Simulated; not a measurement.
# Sn: the cost of one run

All numbers below are computed with an electronic-structure code (DFT PBEsol, scalar-relativistic).

### Step 1. The structure to begin with

The cell holds 4 atoms (Sn4): a = 9.145 Å, b = 4.573 Å, c = 4.573 Å, α = 60.00°, β = 60.00°, γ = 60.00°.

Structure file:

```
CELL_PARAMETERS angstrom
0.00000 6.46669 6.46669
3.23334 0.00000 3.23334
3.23334 3.23334 0.00000
ATOMIC_POSITIONS crystal
Sn 0.00000 0.00000 0.00000
Sn 0.50000 0.00000 0.00000
Sn 0.12500 0.25000 0.25000
Sn 0.62500 0.25000 0.25000
```

The geometry is a database entry used as it stands. It may stem from high pressure or temperature, or be incomplete, so it serves as a test cell.

### Step 2. PAW on the default files

File input.yaml:

```yaml
crystal:
  lattice:
    - [0.0, 6.4666856, 6.4666856]
    - [3.2333428, 0.0, 3.2333428]
    - [3.2333428, 3.2333428, 0.0]
  atoms:
    - { symbol: Sn, position: [0.0, 0.0, 0.0] }
    - { symbol: Sn, position: [0.5, 0.0, 0.0] }
    - { symbol: Sn, position: [0.125, 0.25, 0.25] }
    - { symbol: Sn, position: [0.625, 0.25, 0.25] }
kpoints:
  mp_grid: { grid: [3, 5, 5] }
scf:
  occupations: { method: fermi_dirac, width: 0.08 }
hamiltonian:
  xc: pbesol
  pseudopotentials: { kind: paw }
output:
  forces: true
  stress: true
md:
  timestep: 3.0
  n_steps: 15
  ensemble: nvt_langevin
  temperature: 300
  initial_velocities: maxwell_boltzmann
  seed: 629528
```

On the command line:

```sh
$ dft run input.yaml --threads 2 --pin off --max-ram 4096MiB --backend cpu --events-out ev --progress --plain --runs-dir out
```

Q: Estimate wall time and peak memory on 2 threads of Intel Xeon 6975P-C (Granite Rapids), shared host.

About 50 s, with a peak of 0.59 GiB.
